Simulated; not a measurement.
## A series in volume scale on InTe

Results calculated with an electronic-structure code, not measured. Periodic Kohn-Sham DFT of a crystal at fixed atoms, scaled to volume_scale times the given cell; pressure positive in compression, energy less spherical unpolarised free atoms, largest_vzz the field gradient of largest size among the nuclei.

The cell before it is scaled or strained (space group Fm-3m, No. 225):
```
CELL_PARAMETERS angstrom
0.00000 2.88500 2.88500
2.88500 0.00000 2.88500
2.88500 2.88500 0.00000
ATOMIC_POSITIONS crystal
In 0.00000 0.00000 0.00000
Te 0.50000 0.50000 0.50000
```

Settings of every row: method frozen-core PAW; functional PBE; relativity scalar; k mesh 10x10x10; filling fermi-dirac; smearing width 0.03 eV; wave cutoff 420 eV; paw set soft_2.

Atom start moment: 0 on all atoms.

Limits: all rows lie far from zero pressure; no spin-orbit coupling on heavy atoms.

| row | volume scale | V (Å³/atom) | pressure (GPa) |
| --- | --- | --- | --- |
| 1 | 0.9405 | 22.584 | 28.372 |
| 2 | 0.98 | 23.532 | ? |
| 3 | 1 | 24.013 | 19.71 |
| 4 | 1.02 | 24.493 | 17.293 |
| 5 | 1.06 | 25.453 | 13.141 |

Question: what pressure should row 2 give?

Worked fit of pressure. Take u = (V_r/V)^(2/3) − 1 with V_r = 24.253 Å³ an atom, which is twice the finite (Eulerian) strain; such expansions in the strain, on which the Birch-Murnaghan equation of state is built, carry the rest volume and the bulk modulus. The shown rows have u = 0.04868, 0.00665, -0.00654, -0.03168. Least squares give pressure = 18.473 + 182.161 × u + 435.52 × u² GPa; a straight line predicts inner rows, each left out in turn, worse (root mean square 0.44 against 0.014 GPa). The rows lie off it by -0.001, 0.006, -0.007, 0.002 (root mean square 0.0047 GPa). The withheld row has u = 0.02032, so the fit gives 18.473 + 182.161 × (0.02032) + 435.52 × (0.02032)² = 22.354 GPa.

The calculation gave 22.38 GPa. The fit lies 0.026 GPa (0.17 % of the column's range) below it; its largest miss of a shown row is 0.007 GPa.

Time and hardware: 5 timed runs behind this (inputs of 2 atoms) needed 3.6 to 14 s of wall time each (median 3.9 s), on one thread (processor not recorded). The program was a development build.
